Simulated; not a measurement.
# AgB2 under pressure: fit and missing row

AgB2, P6/mmm, a = 3.006 Å, c = 3.948 Å. The structure is a COD entry; whether it is the stable form wasn't checked. The program: PBEsol, PAW, 420 eV, Γ-centred 18×18×10 mesh on 3 atoms, Gaussian smearing 0.10 eV; no spin polarisation. Cell and atoms are relaxed at each pressure, and no other structure is tried, so the rows at high pressure may lie past a change of phase.

| V (Å³/atom) | P (GPa) |
| --- | --- |
| ? | 60.00 |
| 8.979 | 30.01 |
| 9.524 | 14.98 |
| 9.847 | 7.96 |
| 10.116 | 3.01 |
| 10.299 | 0.03 |
| 10.506 | -2.99 |

Q: Take V0 = 10.299 Å³/atom, count pressures from its P0 = 0.03 GPa, fit the third-order Birch–Murnaghan form to the other rows, and predict the missing volume.

A: With the Eulerian strain f = ½[(V0/V)^(2/3) − 1] and y = (P − P0)/[3f(1 + 2f)^(5/2)], the form is the line y = B0 + 1.5 B0 (B0′ − 4) f. Rows (f, y): 0.04787, 166.1; 0.02677, 163.4; 0.01519, 161.5; 0.00601, 160.4; -0.00659, 157.9. Means f = 0.01785, y = 161.86; Σ(Δf)² = 0.001725, ΣΔfΔy = 0.2560; the slope is their ratio. y = 159.2 + 148.4 f GPa, so B0 = 159.2 GPa and B0′ = 4 + 2 × (148.4)/(3 × 159.2) = 4.62. P = 60.00 GPa is met at f = 0.08044 (y = 171.14), so V = V0 (1 + 2f)^(−3/2) = 8.234 Å³/atom. The run gave 8.222 Å³/atom, so the fit is 0.012 Å³/atom too high, 0.53 % of the span of the series, against an rms of 0.0007 Å³/atom on the fitted rows. The row lies outside the fitted range. The points of y bend away from a line: a fourth-order term fitted to them gives P = 59.88 GPa at this row's volume (the line 60.60, the run 60.00).

The mesh isn't the same in all rows (18×18×10, 18×18×12).

Cost: 7 of the runs behind this (inputs of 3 atoms) needed 21 to 38 s of wall time each (median 25 s), on one thread of Arm Neoverse V1 or Arm Neoverse V2. Of these: PBEsol cell relaxation, 21 s. Launch command of the longest: `dft run input.yaml --threads 1 --pin off --max-ram 2560MiB --backend cpu --events-out ev --progress --plain --runs-dir out`. The hosts were shared with other jobs. The program was a development build.
